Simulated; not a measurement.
# Cost of a DFT run on BaZrSi3O9

```yaml
crystal:
  lattice:
    - [6.8700734718, 0.0, 0.0]
    - [-3.4350367359, 5.9496581525, 0.0]
    - [0.0, 0.0, 10.205475]
  atoms:
    - { symbol: Ba, position: [0.0, 0.0, 0.0] }
    - { symbol: Ba, position: [0.0, 0.0, 0.5] }
    - { symbol: Zr, position: [0.6666666667, 0.3333333333, 0.0] }
    - { symbol: Zr, position: [0.6666666667, 0.3333333333, 0.5] }
    - { symbol: Si, position: [0.391423, 0.446386, 0.25] }
    - { symbol: Si, position: [0.553614, 0.945037, 0.25] }
    - { symbol: Si, position: [0.391423, 0.945037, 0.75] }
    - { symbol: Si, position: [0.054963, 0.608577, 0.25] }
    - { symbol: Si, position: [0.553614, 0.608577, 0.75] }
    - { symbol: Si, position: [0.054963, 0.446386, 0.75] }
    - { symbol: O, position: [0.915678, 0.591002, 0.11716] }
    - { symbol: O, position: [0.408998, 0.324676, 0.11716] }
    - { symbol: O, position: [0.915678, 0.591002, 0.38284] }
    - { symbol: O, position: [0.915678, 0.324676, 0.61716] }
    - { symbol: O, position: [0.675324, 0.084322, 0.11716] }
    - { symbol: O, position: [0.408998, 0.324676, 0.38284] }
    - { symbol: O, position: [0.408998, 0.084322, 0.61716] }
    - { symbol: O, position: [0.915678, 0.324676, 0.88284] }
    - { symbol: O, position: [0.675324, 0.084322, 0.38284] }
    - { symbol: O, position: [0.408998, 0.084322, 0.88284] }
    - { symbol: O, position: [0.675324, 0.591002, 0.61716] }
    - { symbol: O, position: [0.675324, 0.591002, 0.88284] }
    - { symbol: O, position: [0.138877, 0.421447, 0.25] }
    - { symbol: O, position: [0.578553, 0.71743, 0.25] }
    - { symbol: O, position: [0.138877, 0.71743, 0.75] }
    - { symbol: O, position: [0.28257, 0.861123, 0.25] }
    - { symbol: O, position: [0.578553, 0.861123, 0.75] }
    - { symbol: O, position: [0.28257, 0.421447, 0.75] }
kpoints:
  mp_grid: { grid: [4, 4, 3] }
scf:
  occupations: { method: fermi_dirac, width: 0.02 }
hamiltonian:
  xc: pbe
  pseudopotentials: { kind: paw }
output:
  forces: true
  stress: true
  populations: true
  efg:
    quadrupole_moments_barn: { Ba: 0.236, Zr: -0.176, O: -0.02558 }
    contact_densities: true
```

```sh
dft run input.yaml --threads 1 --pin off --max-ram 2560MiB --backend cpu --events-out ev --progress --plain --runs-dir out
```

It runs on 1 thread of Arm Neoverse V1 (aarch64; 8 cores open to the job, memory cap 2.5 GiB, no GPU), a shared host with a load of 0.5 a core.

Problem. How much time and memory should be set aside?

Solution. About 70 s of wall time (70 s of CPU time) and 0.8 GiB. The run holds 176 valence electrons in 116 bands, about 8195 plane waves a k-point and 8 irreducible k-points, and took 8 SCF iterations. Times on a shared host vary by tens of per cent.
